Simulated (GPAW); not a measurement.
# HgTe (Coloradoite) (F-43m) in GPAW: notebook

Aim: see how the results for HgTe (Coloradoite) move with the level of theory and the settings. Levels: vdW-DF-cx, revTPSS+D3(BJ). Tasks: equation of state.

Program: GPAW 26.7.0. These are calculated values, not measurements. Logs are shortened: lines on timing, memory, paths and dates and some standing lists are left out, and cuts for length are marked. The log counts tension as positive stress, the text compression.

## Step 1: Starting point

It takes space group F-43m (No. 216, cubic). Conventional cell: a = 6.429 Å, b = 6.429 Å, c = 6.429 Å, α = 90.00°, β = 90.00°, γ = 90.00°. Around Hg (site symmetry -43m) lie 4 Te at 2.78 Å. Around Te (site symmetry -43m) lie 4 Hg at 2.78 Å.

## Step 2: Equation of state, vdW-DF-cx

Input file run.py:

```python
from ase.eos import EquationOfState
from ase.io import Trajectory, read
from ase.units import GPa
from gpaw import GPAW, PW

atoms = read('HgTe.cif')

traj = Trajectory('eos.traj', 'w')
volumes, energies = [], []
for x in [0.94, 0.96, 0.98, 1.0, 1.02, 1.04, 1.06]:
    a = atoms.copy()
    a.set_cell(atoms.cell * x**(1 / 3), scale_atoms=True)
    calc = GPAW(mode=PW(600),
                xc={'name': 'vdW-DF-cx', 'backend': 'libvdwxc'},
                kpts={'size': (6, 6, 6), 'gamma': True},
                occupations={'name': 'fermi-dirac', 'width': 0.05},
                nbands=18,
                convergence={'density': 1e-05, 'energy': 1e-05},
                maxiter=150,
                txt=f'eos-{x:.2f}.txt')
    a.calc = calc
    energies.append(a.get_potential_energy(force_consistent=True))
    volumes.append(a.get_volume())
    calc.write(f'eos-{x:.2f}.gpw')
    traj.write(a)
    print(f'{x:.2f} {volumes[-1]:10.4f} A^3 {energies[-1]:14.6f} eV', flush=True)

v0, e0, B = EquationOfState(volumes, energies, eos='birchmurnaghan').fit()
print(f'V0 = {v0:.4f} A^3, E0 = {e0:.6f} eV, B0 = {B / GPa:.2f} GPa')
```

Input file HgTe.cif:

```cif
data_HgTe
_cell_length_a 4.54598950
_cell_length_b 4.54598950
_cell_length_c 4.54598950
_cell_angle_alpha 60.00000000
_cell_angle_beta 60.00000000
_cell_angle_gamma 60.00000000
_space_group_name_H-M_alt 'P1'
_space_group_name_Hall 'P 1'
_space_group_IT_number 1
loop_
_space_group_symop_operation_xyz
'x,y,z'
loop_
_atom_site_label
_atom_site_type_symbol
_atom_site_symmetry_multiplicity
_atom_site_Wyckoff_symbol
_atom_site_fract_x
_atom_site_fract_y
_atom_site_fract_z
_atom_site_occupancy
Hg1 Hg 1 a 0.0000000000 0.0000000000 0.0000000000 1
Te1 Te 1 a 0.7500000000 0.7500000000 0.7500000000 1
```

Potentials or basis: GPAW PAW data sets (gpaw-data 1.2.1), pw.

Command:

```bash
> OMP_NUM_THREADS=1 python run.py
```

Log:

```text
__  _  _
 | _ |_)|_||  |
 |__||  | ||/\| - 26.7.0

Input parameters:
  mode=PW(ecut=600.0),
  convergence={'density': 1e-05, 'energy': 1e-05},
  kpts=MonkhorstPack(size=(6, 6, 6), gamma=True),
  maxiter=150,
  nbands=18,
  occupations=Occupations(name='fermi-dirac', width=0.05),
  xc=XC(name='vdW-DF-cx', backend='libvdwxc')

Diagonalizing LCAO Hamiltonian
Converting LCAO to pw mode

                          Te

       Hg

Atoms  # Å, Bohr magnetons
|   | symbol |        x |        y |        z |    initial magnetic moments |
|---|--------|----------|----------|----------|-----------------------------|
| 0 |     Hg | 0.000000 | 0.000000 | 0.000000 | ( 0.0000,  0.0000,  0.0000) |
| 1 |     Te | 6.726825 | 3.883734 | 2.746215 | ( 0.0000,  0.0000,  0.0000) |

Unit cell  # Å
| periodic |        x |        y |        z |  lengths |    angles |
|----------|----------|----------|----------|----------|-----------|
|      yes | 4.484550 | 0.000000 | 0.000000 | 4.484550 | 60.000000 |
|      yes | 2.242275 | 3.883734 | 0.000000 | 4.484550 | 60.000000 |
|      yes | 2.242275 | 1.294578 | 3.661619 | 4.484550 | 60.000000 |

Number of symmetries: 24
Symmetry operations  # r_c * U_cc + t_c -> r_c
|    | kind |            matrix            |
|----|------|------------------------------|
|  0 |  E   |  1, 0, 0,  0, 1, 0,  0, 0, 1 |
|  1 |  σ   |  1, 0, 0,  0, 0, 1,  0, 1, 0 |
|  2 |  σ   |  1, 0,-1,  0, 1,-1,  0, 0,-1 |
|  3 |  C3  |  1, 0,-1,  0, 0,-1,  0, 1,-1 |
|  4 |  C3  |  1,-1, 0,  0,-1, 1,  0,-1, 0 |
|  5 |  σ   |  1,-1, 0,  0,-1, 0,  0,-1, 1 |
|  6 |  σ   |  0, 1, 0,  1, 0, 0,  0, 0, 1 |
|  7 |  C3  |  0, 1, 0,  0, 0, 1,  1, 0, 0 |
|  8 |  C2  |  0, 1,-1,  1, 0,-1,  0, 0,-1 |
|  9 |  S4  |  0, 1,-1,  0, 0,-1,  1, 0,-1 |
| 10 |  C3  |  0, 0, 1,  1, 0, 0,  0, 1, 0 |
| 11 |  σ   |  0, 0, 1,  0, 1, 0,  1, 0, 0 |
| 12 |  S4  |  0, 0,-1,  1, 0,-1,  0, 1,-1 |
| 13 |  C3  |  0, 0,-1,  0, 1,-1,  1, 0,-1 |
| 14 |  S4  |  0,-1, 1,  1,-1, 0,  0,-1, 0 |
| 15 |  C2  |  0,-1, 1,  0,-1, 0,  1,-1, 0 |
| 16 |  C3  |  0,-1, 0,  1,-1, 0,  0,-1, 1 |
| 17 |  S4  |  0,-1, 0,  0,-1, 1,  1,-1, 0 |
| 18 |  S4  | -1, 1, 0, -1, 0, 1, -1, 0, 0 |
| 19 |  C3  | -1, 1, 0, -1, 0, 0, -1, 0, 1 |
| 20 |  C3  | -1, 0, 1, -1, 1, 0, -1, 0, 0 |
| 21 |  S4  | -1, 0, 1, -1, 0, 0, -1, 1, 0 |
| 22 |  σ   | -1, 0, 0, -1, 1, 0, -1, 0, 1 |
| 23 |  C2  | -1, 0, 0, -1, 0, 1, -1, 1, 0 |

BZ-sampling:
  Number of BZ points: 216
  Number of IBZ points: 16

  Monkhorst-Pack size: [6, 6, 6]
  Monkhorst-Pack shift: [0.08333333333333333, 0.08333333333333333, 0.08333333333333333]

K-points  # in reciprocal-cell coordinates
|     |                                coordinates |     weight |
|-----|--------------------------------------------|------------|
|   0 | (  0.00000000,   0.00000000,   0.00000000) | 0.00462963 |
|   1 | (  0.16666667,   0.16666667,   0.00000000) | 0.02777778 |
|   2 | (  0.16666667,   0.16666667,   0.16666667) | 0.03703704 |
|   3 | (  0.33333333,   0.16666667,   0.16666667) | 0.05555556 |
|   4 | (  0.33333333,   0.33333333,  -0.33333333) | 0.05555556 |
|   5 | (  0.33333333,   0.33333333,   0.00000000) | 0.02777778 |
|   6 | (  0.33333333,   0.33333333,   0.16666667) | 0.11111111 |
|   7 | (  0.33333333,   0.33333333,   0.33333333) | 0.03703704 |
|   8 | (  0.50000000,   0.33333333,  -0.33333333) | 0.11111111 |
|   9 | (  0.50000000,   0.33333333,  -0.16666667) | 0.05555556 |
| ... |                                            |            |
|  15 | (  0.50000000,   0.50000000,   0.50000000) | 0.01851852 |

Plane wave coefficients: 2158
Cutoff: 600.0 eV

Spin-components: 1 (collinear spins)
Bands:           18
Projectors:      11
Spin-degeneracy: 2
Datatype:        complex128

Parallelization:
  kpt:    1
  domain: 1
  band:   1

Density:
  Valence electrons: 24.0
  Components: 1
  Grid points: [27 27 27]
  Charge: 0.0  # |e|

Potential:
  Grid points: [27 27 27]

species:
  Hg:
    name:    Mercury
    Z:       80.0
    valence: 18
    core:    62
    charge:  0.0  # [|e|]
    compensation charges:
      type: gauss
      rc: 0.41  # [Å]
      lmax: 2
    cutoffs:
      filter: 2.17  # [Å]
      core: 2.06  # [Å]
    projectors
    | kind |    occ | energy [eV] | rcut [Å] |
    |------|--------|-------------|----------|
    |   6s |  2.000 |      -6.783 |    1.307 |
    |   5p |  6.000 |     -66.572 |    1.291 |
    |   6p |  0.000 |      -1.056 |    1.291 |
    |   5d | 10.000 |      -9.891 |    1.302 |
    |    s |        |      20.429 |    1.307 |
    |    d |        |      17.320 |    1.302 |

    Using partial waves for Hg as LCAO basis

  Te:
    name:    Tellurium
    Z:       52.0
    valence: 6
    core:    46
    charge:  0.0  # [|e|]
    compensation charges:
      type: gauss
      rc: 0.36  # [Å]
      lmax: 2
    cutoffs:
      filter: 2.09  # [Å]
      core: 3.17  # [Å]
    projectors
    | kind |    occ | energy [eV] | rcut [Å] |
    |------|--------|-------------|----------|
    |   5s |  2.000 |     -15.089 |    1.180 |
    |   5p |  4.000 |      -5.955 |    1.196 |
    |    s |        |      12.123 |    1.180 |
    |    p |        |      21.256 |    1.196 |
    |    d |        |       0.000 |    1.238 |

    Using partial waves for Te as LCAO basis

Reference energy: -717946.462161  # eV

eigensolver:
  PPCG
  Converge bands: occupied
  niter=2

density mixing:
  MSR1-Mixer
  Pratt-step length: 0.05
  Maximum mixing coefficient: 0.75
  Old densities: 10
  SVD Regularization: 0.005
  Good broyden scale: 1.0
  Trust region scale: 1.0
  Backstep threshold: 4.0
  History deletion threshold: 6.0
  Fourier metric: weight=20.0, sigma=0.015

occupation numbers:
  Fermi-Dirac:
    width: 0.0500  # eV

poisson solver:
  ecut: 4800.0  # eV

xc functional:
  name: vdW-DF-cx with libvdwxc
  Mode: serial
  Semilocal: GGA_X_LV_RPW86+LDA_C_PW with 2 nearest neighbor stencil
  Local blocksize: 54 x 54 x 54
  PAW datasets: PBE

convergence criteria:
- Maximum integral of absolute [dens]ity change: 1e-05 electrons / valence electron
- Maximum [total energy] change in last 3 cyles: 1e-05 eV / valence electron
- Maximum integral of absolute [eigenst]ate change: 4e-08 eV^2 / valence electron
maximum number of iterations: 150

SCF iterations
|iter     | |      energy | eigst |  dens |
|---------|-|-------------|-------|-------|
|iter:   1| |  160.578095 | -0.08 |       |
|iter:   2| |  160.612326 | -2.02 | -1.45 |
|iter:   3| |  160.695008 | -1.93 | -1.49 |
|iter:   4| |  160.681713 | -2.67 | -1.90 |
|iter:   5| |  160.675967 | -3.08 | -2.26 |
|iter:   6| |  160.675744 | -4.57 | -3.29 |
|iter:   7| |  160.675711 | -5.18 | -3.74 |
|iter:   8| |  160.675710c| -6.80 | -4.29 |
|iter:   9| |  160.675710c| -7.29 | -5.01c|
|iter:  10| |  160.675710c| -7.88c| -5.55c|

Converged in 10 steps
Energy contributions relative to reference atoms: (reference = -717946.462161)

Energy contributions:
  Kinetic:          41.302947
  Coulomb:         -34.694232
  Zero:             -2.260247
  External:          0.000000
  Xc:              156.327705
  Entropy:          -0.000925
  Spinorbit:         0.000000
  ----------------------------
  Free energy:     160.675248
  Extrapolated:    160.675710

dipole moment: (-24.077013, -13.900870, -9.829399)  # |e|*Ang

Fermi level: 5.145
Eigenvalues  # (at kpt = [0.000, 0.000, 0.000])
| band index |      eig [eV] | occ [0-2] |
|------------|---------------|-----------|
|          0 |       -58.723 |     2.000 |
|        ... |               |           |
|          5 |        -2.730 |     2.000 |
|          6 |        -2.730 |     2.000 |
|          7 |        -2.163 |     2.000 |
|          8 |        -2.163 |     2.000 |
|          9 |         4.647 |     2.000 |
|         10 |         5.110 |     1.341 |
|         11 |         5.110 |     1.341 |
|         12 |         5.110 |     1.341 |
|         13 |         9.257 |     0.000 |
|         14 |         9.257 |     0.000 |
|         15 |         9.257 |     0.000 |
|         16 |        11.555 |     0.000 |
|         17 |        14.858 |     0.000 |

No gap
No difference between direct/indirect transitions
# Writing to eos-0.96.gpw (mode='')
```

It took 1.9 min on 1 thread of Arm Neoverse V1, shared host; peak memory 0.34 GiB.

What came out:

| Item | Value |
| --- | --- |
| Equilibrium volume | 35.53 Å³/atom (rough: see the caveat) |
| Bulk modulus | 39 GPa (rough) |

Energy against volume, from the lowest point:
```
volume (Å³/atom)  energy (meV/atom)
          31.223              82.69
          31.887              56.51
          32.551              36.06
          33.215              20.70
          33.880               9.92
          34.544               3.19
          35.208               0.00
```

Caveat: the minimum lies near or beyond the end of the volumes run; the PAW data sets were made with another functional, which shifts forces and pressure a little.

## Step 3: Equation of state, revTPSS+D3(BJ)

Input file run.py:

```python
from ase.calculators.mixing import SumCalculator
from ase.eos import EquationOfState
from ase.io import Trajectory, read
from ase.units import GPa
from dftd3.ase import DFTD3
from gpaw import GPAW, PW

atoms = read('POSCAR')

traj = Trajectory('eos.traj', 'w')
volumes, energies = [], []
for x in [0.94, 0.96, 0.98, 1.0, 1.02, 1.04, 1.06]:
    a = atoms.copy()
    a.set_cell(atoms.cell * x**(1 / 3), scale_atoms=True)
    calc = GPAW(mode=PW(600),
                xc='MGGA_X_REVTPSS+MGGA_C_REVTPSS',
                kpts={'size': (6, 6, 6), 'gamma': True},
                occupations={'name': 'fermi-dirac', 'width': 0.05},
                nbands=18,
                convergence={'density': 1e-05, 'energy': 1e-05},
                eigensolver='davidson',
                maxiter=150,
                txt=f'eos-{x:.2f}.txt')
    a.calc = SumCalculator([calc, DFTD3(method='revtpss', damping='d3bj')])
    energies.append(a.get_potential_energy())
    volumes.append(a.get_volume())
    p = -a.get_stress()[:3].mean() / GPa
    calc.write(f'eos-{x:.2f}.gpw')
    traj.write(a)
    print(f'{x:.2f} {volumes[-1]:10.4f} A^3 {energies[-1]:14.6f} eV {p:9.3f} GPa', flush=True)

v0, e0, B = EquationOfState(volumes, energies, eos='birchmurnaghan').fit()
print(f'V0 = {v0:.4f} A^3, E0 = {e0:.6f} eV, B0 = {B / GPa:.2f} GPa')
```

Input file POSCAR:

```
HgTe
1.0
    0.0000000000      3.2145000000      3.2145000000
    3.2145000000      0.0000000000      3.2145000000
    3.2145000000      3.2145000000      0.0000000000
Hg Te
1 1
Direct
    0.0000000000      0.0000000000      0.0000000000
    0.7500000000      0.7500000000      0.7500000000
```

Potentials or basis: GPAW PAW data sets (gpaw-data 1.2.1), pw.

Command:

```bash
> OMP_NUM_THREADS=1 python run.py
```

Wall time 9.3 min (1 thread of Arm Neoverse V1, shared host); peak memory 1.2 GiB.

It converged, with:

- Equilibrium volume: 33.49 Å³/atom (rough: see the caveat)
- Bulk modulus: 46 GPa (rough)

Energy against volume, from the lowest point:
```csv
volume (Å³/atom),energy (meV/atom)
31.223,25.03
31.887,11.80
32.551,3.65
33.215,0.00
33.880,0.32
34.544,4.15
35.208,11.09
```

Caveat: the PAW data sets were made with another functional, which shifts forces and pressure a little.
